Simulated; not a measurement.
A crystal relaxed with r2SCAN has space group P3m1 (No. 156) and a = 3.143 Å, c = 5.093 Å.

| atom | site | x | y | z |
| --- | --- | --- | --- | --- |
| Al | 1a | 0.0000 | 0.0000 | 0.9993 |
| Xx | 1c | 0.6667 | 0.3333 | 0.4973 |
| N | 1c | 0.6667 | 0.3333 | 0.1122 |
| N | 1a | 0.0000 | 0.0000 | 0.6276 |

The r2SCAN gap is direct at Γ: 3.39 eV. With HSE06 the gap is 4.21 eV and direct, at Γ. PBE gives a direct gap of 2.90 eV at Γ. Meshes: r2SCAN 12×12×6, HSE06 6×6×4, PBE 12×12×6. r2SCAN's ε∞ is 4.7 along x and y, 4.9 along z.

Task: Which element is Xx?
A. Ga
B. B
C. In
D. Tl

Result: A. Xx is Ga: a 4-atom cell of AlGaN2 (P3m1) from a materials database. Al is surrounded by 4 N at 1.89–1.90 Å; Ga is surrounded by 4 N at 1.93–1.96 Å; N is surrounded by 3 Al at 1.90 Å and 1 Ga at 1.96 Å; N is surrounded by 1 Al at 1.89 Å and 3 Ga at 1.93 Å.

Spin-unpolarised throughout; all numbers are computed.

The meshes of the hybrids are coarse, so their gaps aren't converged to the digits shown.

Run times: 8 timed runs behind this (inputs of 4 atoms) needed 5 s to 2.1 min of wall time each (median 19 s), on 2 threads of Arm Neoverse V2. Of these: PBE band structure, 5.5 s; HSE06 single point, 51 s. Each time covers all that its run computed. The hosts were shared, so the times are rough. The program was a development build.
